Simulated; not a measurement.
Input and command of a calculation (plane waves; scalar-relativistic PAW potentials unless the input names others):

```yaml
crystal:
  lattice:
    - [8.90318784, -1.53323977, -0.20014338]
    - [8.90318784, 1.53323977, -0.20014338]
    - [-0.4170222, 0.0, 6.09049692]
  atoms:
    - { symbol: Ge, position: [0.05274767, 0.05274767, 0.458235315] }
    - { symbol: Ge, position: [0.94725233, 0.94725233, 0.541764685] }
    - { symbol: Ge, position: [0.3167634529, 0.3167634529, 0.3498152656] }
    - { symbol: Ge, position: [0.6832365471, 0.6832365471, 0.6501847344] }
    - { symbol: Ge, position: [0.3246749133, 0.3246749133, 0.6767045172] }
    - { symbol: Ge, position: [0.6753250867, 0.6753250867, 0.3232954828] }
    - { symbol: As, position: [0.121244872, 0.121244872, 0.7386760087] }
    - { symbol: As, position: [0.878755128, 0.878755128, 0.2613239913] }
    - { symbol: As, position: [0.2183602455, 0.2183602455, 0.168844574] }
    - { symbol: As, position: [0.7816397545, 0.7816397545, 0.831155426] }
    - { symbol: As, position: [0.5648970715, 0.5648970715, 0.2545198371] }
    - { symbol: As, position: [0.4351029285, 0.4351029285, 0.7454801629] }
basis:
  ecutwfc: 420
kpoints:
  mp_grid: { grid: [6, 6, 4] }
hamiltonian:
  xc: pbe
scf:
  occupations: { method: gaussian, width: 0.02 }
  max_iter: 60
output:
  forces: true
  eigenvalues: true
  stress: true
```

```bash
dft run input.yaml --threads 2 --pin off --max-ram 5120MiB --backend cpu --events-out ev --progress --plain --runs-dir out
```

Abridged log:
```
Basis set: ecut = 420 eV, 3249 PW (Γ), FFT grids on a1−a2, a2, a3, exchange–correlation on 48×128×90 points (8 copies of the dense FFT grid, shifted against one another)
Bands: 105, of which v1, the nominal top of the filled ones, is band 87 counted from 1 (86 counted from 0)
Symmetry: 4 space group operations
k-points: 47 of 144
SCF iter   1: F=—  HF=-54864.780826 eV  |F-HF|=—  |Δ(HF+E_count)|=         —  Δρ=6.57e-3  dr2=7.18e-2  ethr=1.77e-3  ⟨swp⟩=6.0  Hψ=17859  notcnv=0  defer=38
SCF iter   2: F=—  HF=-54864.766160 eV  |F-HF|=—  |Δ(HF+E_count)|=   1.47e-2  Δρ=3.47e-3  dr2=1.82e-2  ethr=4.13e-5  ⟨swp⟩=2.0  Hψ=7131  notcnv=0  defer=555
SCF iter   3: F=—  HF=-54864.764338 eV  |F-HF|=—  |Δ(HF+E_count)|=   1.82e-3  Δρ=8.81e-4  dr2=2.28e-3  ethr=1.05e-5  ⟨swp⟩=2.0  Hψ=8760  notcnv=0  defer=320
automatic band count: iteration 3 solves 100 bands in place of 105: the levels show a gap, and the empty bands left out lie too high to hold charge; the band table lists the bands solved (type scf.n_extra_bands for more)
SCF iter   4: F=—  HF=-54864.763665 eV  |F-HF|=—  |Δ(HF+E_count)|=   6.72e-4  Δρ=3.02e-4  dr2=1.64e-4  ethr=1.31e-6  ⟨swp⟩=2.0  Hψ=8760  notcnv=0  defer=320
SCF iter   5: F=—  HF=-54864.763737 eV  |F-HF|=—  |Δ(HF+E_count)|=   7.21e-5  Δρ=1.01e-4  dr2=6.96e-5  ethr=9.41e-8  ⟨swp⟩=2.0  Hψ=6897  notcnv=0  defer=320
SCF iter   6: F=—  HF=-54864.763737 eV  |F-HF|=—  |Δ(HF+E_count)|=   4.50e-7  Δρ=4.77e-5  dr2=3.91e-6  ethr=4.00e-8  ⟨swp⟩=2.0  Hψ=7999  notcnv=0  defer=320
SCF iter   7: F=—  HF=-54864.763740 eV  |F-HF|=—  |Δ(HF+E_count)|=   3.46e-6  Δρ=1.76e-5  dr2=3.76e-7  ethr=2.25e-9  ⟨swp⟩=2.0  Hψ=7060  notcnv=0  defer=320
SCF iter   8: F=-54864.763740 eV  HF=-54864.763740 eV  |F-HF|=2.86e-8  |Δ(HF+E_count)|=   5.33e-8  Δρ=5.75e-6  dr2=6.32e-8  ethr=5.75e-11  ⟨swp⟩=10.1  Hψ=19664  notcnv=0
SCF 1 converged in 8 iterations: F = -54864.763740 eV  dr2 = 6.32e-8
SCF converged after 8 iterations
Free energy (F): -54864.763740 eV
Harris-Foulkes:  -54864.763740 eV  (|F-HF|=2.86e-8)
Internal energy: -54864.763740 eV  (E = F + TS)
E sigma→0 (E₀):  -54864.763740 eV
Fermi energy:    17.941029 eV
--- Forces (eV/Å), atoms counted from 1 ---
  atom   1  Ge    -0.83645303     0.00000000     1.02236489
  atom   2  Ge     0.83645303     0.00000000    -1.02236489
  atom   3  Ge    -2.39311769     0.00000000    -0.13503502
  atom   4  Ge     2.39311769     0.00000000     0.13503502
  atom   5  Ge    -2.06326472     0.00000000    -0.29039192
  atom   6  Ge     2.06326472     0.00000000     0.29039192
  atom   7  As    -6.22528337     0.00000000    12.40050116
  atom   8  As     6.22528337     0.00000000   -12.40050116
  atom   9  As    -0.49087720     0.00000000   -12.56623014
  atom  10  As     0.49087720     0.00000000    12.56623014
  atom  11  As    -7.51565564     0.00000000   -13.32406980
  atom  12  As     7.51565564     0.00000000    13.32406980
--- Stress (GPa, compression-positive) ---
      161.123267       0.000000       3.001077
        0.000000     166.904965       0.000000
        3.001079       0.000000     140.961573
  P = ⅓ Tr σ = 156.3299 GPa (1563.299 kbar)
```

**Question.** The run was meant for a cell not far from equilibrium. What should be changed?

**Answer.** The fault is a lattice far too small (lattice vectors times 0.800). Setting it back cures it. The run converged all the same, with an energy at zero smearing 3.5 eV/atom above the reference's, pressure 156.33 GPa, largest force 15.298 eV/Å, gap on the mesh 0.28 eV, so convergence alone doesn't show that an input is right. A reference run of the cell with lattice vectors 11.1290 -1.9165 -0.2502; 11.1290 1.9165 -0.2502; -0.5213 0.0000 7.6131 Å and the atoms in their places converged, and the end of its own relaxation has pressure 0.01 GPa, largest force 0.012 eV/Å, gap on the mesh 0.91 eV.

It took 29 s on 2 threads of Arm Neoverse V1, with other jobs on the host, peak memory 0.89 GiB.